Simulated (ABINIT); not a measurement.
# SrC2 (I4/mmm) in ABINIT: notebook

Runs on SrC2. Level: PBEsol. Tasks: single point.

Program: ABINIT 10.8.3 (patched build). These are calculated values, not measurements. Logs are shortened: lines on timing, memory, paths and dates and some standing lists are left out, and cuts for length are marked. The log counts tension as positive stress, the text compression.

**1. Starting point**

The structure is tetragonal, space group I4/mmm (No. 139). The conventional cell has a = 4.114 Å, b = 4.114 Å, c = 6.766 Å, α = 90.00°, β = 90.00°, γ = 90.00°. Sr (site symmetry 4/mmm) has 10 C at 2.79 to 2.97 Å as nearest neighbours. C (site symmetry 4mm) is surrounded by 1 C at 1.19 Å.

**2. Single point, PBEsol (cell relaxed)**

The input, run.abi:

```
pp_dirpath "./"
pseudos "Sr.GGA_PBE-dft.xml, C.GGA_PBE-dft.xml"

acell 3*1.0 Angstrom
rprim
    -2.0251826400     2.0251826400     3.3728882800
     2.0251826400    -2.0251826400     3.3728882800
     2.0251826400     2.0251826400    -3.3728882800
ntypat 2
znucl 38 6
natom 3
typat 1 2 2
xcart
     0.0000000000     0.0000000000     0.0000000000
     0.0000000000     0.0000000000     4.0030495170
     0.0000000000     0.0000000000     2.7427270430 Angstrom
chkprim 0
chksymtnons 0
tolsym 1.0e-6

ecut 15.4
pawecutdg 30.8
pawxcdev 0
pawovlp -1

kptopt 1
ngkpt 7 7 7
nshiftk 1
shiftk 0.0 0.0 0.0

ixc -116133

nband 13
occopt 3
tsmear 0.00183747

nstep 100
tolvrs 1.0e-9

iomode 3
prtwf 0
prtden 0
prteig 0
prtebands 0
```

Potentials or basis: unnamed-code PAW PBE default generated set, frozen core.

Run with:

```bash
> mpirun --bind-to none -np 4 abinit run.abi > log 2>&1
```

run.abo:

```text
[... set-up lines left out ...]
 ETOT  1  -42.485004232822    -4.249E+01 2.287E-01 2.001E+01
 ETOT  2  -42.470979421350     1.402E-02 8.338E-03 1.369E+00
 ETOT  3  -42.470213581762     7.658E-04 1.399E-03 2.159E-01
 ETOT  4  -42.470449766186    -2.362E-04 9.233E-04 6.242E-03
 ETOT  5  -42.470504011224    -5.425E-05 8.662E-04 3.071E-04
 ETOT  6  -42.470506334807    -2.324E-06 4.450E-04 3.397E-05
 ETOT  7  -42.470506809133    -4.743E-07 3.151E-04 1.731E-06
 ETOT  8  -42.470506820657    -1.152E-08 1.339E-04 2.463E-07
 ETOT  9  -42.470506823347    -2.690E-09 1.950E-04 7.103E-09
 ETOT 10  -42.470506823369    -2.217E-11 1.453E-04 7.905E-10

 At SCF step   10       nres2   =  7.91E-10 < tolvrs=  1.00E-09 =>converged.

 Cartesian components of stress tensor (hartree/bohr^3)
  sigma(1 1)=  6.41578136E-06  sigma(3 2)=  0.00000000E+00
  sigma(2 2)=  6.41578136E-06  sigma(3 1)=  0.00000000E+00
  sigma(3 3)=  6.97345070E-06  sigma(2 1)=  0.00000000E+00

--- !ResultsGS
iteration_state: {dtset: 1, }
comment   : Summary of ground state results
lattice_vectors:
- [ -3.8270405,   3.8270405,   6.3738351, ]
- [  3.8270405,  -3.8270405,   6.3738351, ]
- [  3.8270405,   3.8270405,  -6.3738351, ]
lattice_lengths: [   8.36171,    8.36171,    8.36171, ]
lattice_angles: [125.524, 125.524,  80.672, ] # degrees, (23, 13, 12)
lattice_volume:   3.7341086E+02
convergence: {deltae: -2.217E-11, res2:  7.905E-10, residm:  1.453E-04, diffor: null, }
etotal    :  -4.24705068E+01
entropy   :   0.00000000E+00
fermie    :   1.57604681E-01
cartesian_stress_tensor: # hartree/bohr^3
- [  6.41578136E-06,   0.00000000E+00,   0.00000000E+00, ]
- [  0.00000000E+00,   6.41578136E-06,   0.00000000E+00, ]
- [  0.00000000E+00,   0.00000000E+00,   6.97345070E-06, ]
pressure_GPa:  -1.9423E-01
xred      :
- [  0.0000E+00,   0.0000E+00,   0.0000E+00, Sr]
- [  5.9342E-01,   5.9342E-01,   1.7696E-17,  C]
- [  4.0658E-01,   4.0658E-01,   1.2125E-17,  C]
cartesian_forces: # hartree/bohr
- [ -1.02082261E-22,  -2.36083679E-21,   2.25875453E-21, ]
- [  1.48028115E-21,  -7.78473372E-22,  -3.63724663E-05, ]
- [ -1.37819889E-21,   3.13931016E-21,   3.63724663E-05, ]
force_length_stats: {min:   3.26893609E-21, max:   3.63724663E-05, mean:   2.42483109E-05, }
...

 Integrated electronic density in atomic spheres:
 ------------------------------------------------
 Atom  Sphere_radius  Integrated_density
    1        2.63806          8.01321353
    2        2.00311          4.20006679
    3        2.00311          4.20006679

================================================================================

 ----iterations are completed or convergence reached----

 Mean square residual over all n,k,spin=   62.235E-08; max=  14.534E-05
 reduced coordinates (array xred) for    3 atoms
       0.000000000000      0.000000000000      0.000000000000
       0.593415669997      0.593415669997      0.000000000000
       0.406584330003      0.406584330003      0.000000000000
 rms dE/dt=  1.8929E-04; max dE/dt=  2.3183E-04; dE/dt below (all hartree)
    1       0.000000000000      0.000000000000      0.000000000000
    2       0.000231832102      0.000231832102     -0.000231832102
    3      -0.000231832102     -0.000231832102      0.000231832102

 cartesian coordinates (angstrom) at end:
    1      0.00000000000000     0.00000000000000     0.00000000000000
    2      0.00000000000000     0.00000000000000     4.00304951700000
    3      0.00000000000000     0.00000000000000     2.74272704300000

 cartesian forces (hartree/bohr) at end:
    1     -0.00000000000000    -0.00000000000000     0.00000000000000
    2      0.00000000000000    -0.00000000000000    -0.00003637246628
    3     -0.00000000000000     0.00000000000000     0.00003637246628
 frms,max,avg= 1.7146145E-05 3.6372466E-05   0.000E+00  0.000E+00  0.000E+00 h/b

 cartesian forces (eV/Angstrom) at end:
    1     -0.00000000000000    -0.00000000000000     0.00000000000000
    2      0.00000000000000    -0.00000000000000    -0.00187034741656
    3     -0.00000000000000     0.00000000000000     0.00187034741656
 frms,max,avg= 8.8169023E-04 1.8703474E-03   0.000E+00  0.000E+00  0.000E+00 e/A
 length scales=  1.889726125908  1.889726125908  1.889726125908 bohr
              =  1.000000000000  1.000000000000  1.000000000000 angstroms
 Fermi (or HOMO) energy (hartree) =   0.15760   Average Vxc (hartree)=  -0.34448
 Eigenvalues (hartree) for nkpt=  40  k points:
 kpt#   1, nband= 13, wtk=  0.00292, kpt=  0.0000  0.0000  0.0000 (reduced coord)
  -1.08216   -0.42121   -0.42121   -0.41753   -0.32741    0.04323    0.04614    0.09746
   0.09746    0.25413    0.25413    0.29548    0.32877
      occupation numbers for kpt#   1
   2.00000    2.00000    2.00000    2.00000    2.00000    2.00000    2.00000    2.00000
   2.00000    0.00000    0.00000    0.00000    0.00000
 prteigrs : prtvol=0 or 1, do not print more k-points.

--- !EnergyTerms
iteration_state     : {dtset: 1, }
comment             : Components of total free energy in Hartree
kinetic             :  1.53441643326808E+01
hartree             :  8.01673934725782E+00
xc                  : -9.74641056462936E+00
Ewald energy        : -3.28147997467206E+01
psp_core            :  9.41973756879232E-01
local_psp           : -3.35286489349234E+01
PAW spherical_terms :  9.31647241890279E+00
internal            : -4.24705093905528E+01
'-kT*entropy'       : -6.97732234663103E-10
total_energy        : -4.24705093912505E+01
total_energy_eV     : -1.15568143510888E+03
...

--- !EnergyTermsDC
iteration_state     : {dtset: 1, }
comment             : '"Double-counting" decomposition of free energy'
band_energy         : -4.85233547624219E+00
Ewald energy        : -3.28147997467206E+01
psp_core            :  9.41973756879232E-01
xc_dc               : -7.56254036456058E+00
PAW spherical_terms :  1.81719500797239E+00
internal            : -4.24705068226718E+01
'-kT*entropy'       : -6.97732234663103E-10
total_energy_dc     : -4.24705068233695E+01
total_energy_dc_eV  : -1.15568136523328E+03
...

--- !EnergyTermsWithPAWCore
iteration_state     : {dtset: 1, }
comment             : 'Components of total free energy, including PAW core contributions'
Total energy        : -3.20090274645655E+03
Total energy DC     : -3.20090274388867E+03
Total energy (eV)   : -8.71010009696506E+04
Total energy DC (eV): -8.71010008997750E+04
...

 Cartesian components of stress tensor (hartree/bohr^3)
  sigma(1 1)=  6.41578136E-06  sigma(3 2)=  0.00000000E+00
  sigma(2 2)=  6.41578136E-06  sigma(3 1)=  0.00000000E+00
  sigma(3 3)=  6.97345070E-06  sigma(2 1)=  0.00000000E+00

-Cartesian components of stress tensor (GPa)         [Pressure= -1.9423E-01 GPa]
- sigma(1 1)=  1.88758804E-01  sigma(3 2)=  0.00000000E+00
- sigma(2 2)=  1.88758804E-01  sigma(3 1)=  0.00000000E+00
- sigma(3 3)=  2.05166003E-01  sigma(2 1)=  0.00000000E+00

== END DATASET(S) ==============================================================
================================================================================

 -outvars: echo values of variables after computation  --------
            acell      1.8897261259E+00  1.8897261259E+00  1.8897261259E+00 Bohr
           etotal     -4.2470506823E+01
            fcart     -1.0208226129E-22 -2.3608367873E-21  2.2587545260E-21
                       1.4802811535E-21 -7.7847337247E-22 -3.6372466279E-05
                      -1.3781988923E-21  3.1393101598E-21  3.6372466279E-05
            rprim     -2.0251826400E+00  2.0251826400E+00  3.3728882800E+00
                       2.0251826400E+00 -2.0251826400E+00  3.3728882800E+00
                       2.0251826400E+00  2.0251826400E+00 -3.3728882800E+00
           strten      6.4157813594E-06  6.4157813594E-06  6.9734507022E-06
                       0.0000000000E+00  0.0000000000E+00  0.0000000000E+00
           xangst      0.0000000000E+00  0.0000000000E+00  0.0000000000E+00
                       3.2536768025E-17  3.9139880689E-17  4.0030495170E+00
                       2.2775796633E-17  2.6334133670E-17  2.7427270430E+00
             xred      0.0000000000E+00  0.0000000000E+00  0.0000000000E+00
                       5.9341567000E-01  5.9341567000E-01  1.7696341875E-17
                       4.0658433000E-01  4.0658433000E-01  1.2124815148E-17
 Calculation completed.
```

It took 21 s on 4 MPI ranks of AMD EPYC 7R43 (Zen 3), shared host; peak memory 0.72 GiB.

Results:

| Property | Result |
| --- | --- |
| Free energy | -1155.6814 eV |
| Pressure | -0.2 GPa |
| Band gap on the k mesh | 1.50 eV, indirect (least direct gap 2.37 eV) |

Levels at points of the mesh, in eV from the valence-band top:
```csv
k point,band 5,band 6,band 7,band 8,band 9,band 10,band 11,band 12,band 13
"(0.00, 0.00, 0.00)",-12.43,-2.34,-2.26,-0.87,-0.87,3.40,3.40,4.52,5.43
```

Caveat: the atomic spheres overlap; the PAW data sets were made with another functional, which shifts forces and pressure a little; an odd mesh through Γ misses points on the zone boundary, where band edges often lie.

**3. Single point, PBEsol**

The input, run.abi:

```
# Pseudopotentials
pp_dirpath "./"
pseudos "Sr.upf, C.upf"

# Structure
acell 3*1.0
rprim
    -3.8874500973     3.8874500973     6.3929434796
     3.8874500973    -3.8874500973     6.3929434796
     3.8874500973     3.8874500973    -6.3929434796
ntypat 2
znucl 38 6
natom 3
typat 1 2 2
xred
     0.0000000000     0.0000000000     0.0000000000
     0.5880000000     0.5880000000     0.0000000000
     0.4120000000     0.4120000000     0.0000000000

# Plane-wave basis
ecut 37.0

# k points
kptopt 1
ngkpt 7 7 7
nshiftk 1
shiftk 0.0 0.0 0.0

# Exchange and correlation
ixc -116133

# Bands and occupations
nband 13
occopt 3
tsmear 0.05 eV

# SCF cycle
nstep 100
tolvrs 1.0e-10

# Output
iomode 3
prtwf 0
prtden 0
prteig 0
prtebands 0
enunit 2
```

Potentials or basis: PseudoDojo NC SR PBEsol v0.4.1 standard.

Run with:

```bash
> mpirun --bind-to none -np 4 abinit run.abi > log 2>&1
```

Run time: 29 s. Hardware: 4 MPI ranks of Intel Xeon 6975P-C (Granite Rapids), shared host; peak memory 0.36 GiB.

Results (log left out):

- Free energy: -1256.9071 eV
- Pressure: 5.1 GPa
- Largest force: 6.856 eV/Å
- Band gap on the k mesh: 1.87 eV, indirect (least direct gap 2.65 eV)
- Valence electrons inside the program's atomic spheres: Sr 6.72; C 4.37

Forces in eV/Å, atoms in the order of the input:
```
Sr   0.000  0.000  0.000
C    0.000  0.000  6.856
C    0.000  0.000 -6.856
```

Stress tensor (GPa, compression positive):
```
-2.37  0.00  0.00
 0.00 -2.37  0.00
 0.00  0.00 19.92
```

Levels at points of the mesh, in eV from the valence-band top:
| k point | band 6 | band 7 | band 8 | band 9 | band 10 | band 11 | band 12 | band 13 |
| --- | --- | --- | --- | --- | --- | --- | --- | --- |
| (0.00, 0.00, 0.00) | -2.16 | -2.00 | -1.11 | -1.11 | 3.76 | 3.76 | 4.57 | 5.35 |

Caveat: an odd mesh through Γ misses points on the zone boundary, where band edges often lie; forces of over 1 eV/Å show positions far from the minimum, so gaps and moduli don't describe the material at rest.

**4. Single point, PBEsol**

Changes to run.abi since step 3:

```diff
@@ -20,3 +20,3 @@
 # Plane-wave basis
-ecut 37.0
+ecut 1006.821291 eV
 
@@ -46,2 +46 @@
 prtebands 0
-enunit 2
```

Run with:

```bash
> mpirun --bind-to none -np 4 abinit run.abi > log 2>&1
```

It took 36 s on 4 MPI ranks of Arm Neoverse N1, shared host; peak memory 0.36 GiB.

Results (log left out):

* Free energy: -1256.9071 eV
* Pressure: 5.1 GPa
* Largest force: 6.856 eV/Å
* Band gap on the k mesh: 1.87 eV, indirect (least direct gap 2.65 eV)
* Valence electrons inside the program's atomic spheres: Sr 6.72; C 4.37

Forces on the atoms (eV/Å):
```
Sr   0.000  0.000  0.000
C    0.000  0.000  6.856
C    0.000  0.000 -6.856
```

Stress tensor (GPa, compression positive):
```
-2.37  0.00  0.00
 0.00 -2.37  0.00
 0.00  0.00 19.92
```

Levels at points of the mesh, in eV from the valence-band top:
```
           k point  band 5  band 6  band 7  band 8  band 9  band 10  band 11  band 12  band 13
(0.00, 0.00, 0.00)  -12.67   -2.16   -2.00   -1.11   -1.11     3.76     3.76     4.57     5.35
```

Caveat: an odd mesh through Γ misses points on the zone boundary, where band edges often lie; forces of over 1 eV/Å show positions far from the minimum, so gaps and moduli don't describe the material at rest.
